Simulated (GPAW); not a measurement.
GeSe, 8 atoms in the cell. The structure is orthorhombic, space group Pnma (No. 62). Conventional cell: a = 10.790 Å, b = 3.820 Å, c = 4.380 Å, α = 90.00°, β = 90.00°, γ = 90.00°. Se (site symmetry m) is surrounded by 3 Ge at 2.54 to 2.58 Å. Ge (site symmetry m) is surrounded by 3 Se at 2.54 to 2.58 Å. 

| Quantity | Value |
| --- | --- |
| Program | GPAW 26.7.0 |
| Task | band structure |
| Functional | LDA |
| Potentials or basis | the program's PAW data sets (release 1.2.1) made for this functional |
| Cutoff | 600 eV |
| Basis | pw |
| k mesh | 3 × 7 × 6 |
| Occupations | fermi-dirac, width 0.05 eV |
| Spin | no spin polarisation |
| Maxiter | 150 |
| Band path | GXSYGZURTZ,YT,UX,SR |
| Band points | 100 |

Potentials or basis: the program's PAW data sets (release 1.2.1) made for this functional, pw.

Command:

```console
$ OMP_NUM_THREADS=1 python run.py
```

Hardware: 1 thread of AMD EPYC 7R43 64-Core Processor (Zen 3), with other jobs on the host.

Q: How long does it take, and how much memory?

A: It took 8.7 min on 1 thread of AMD EPYC 7R43 64-Core Processor (Zen 3), with other jobs on the host, peak memory 1.4 GiB. Counts: scf iterations 17, plane waves 6065, bands 37, k points 64.
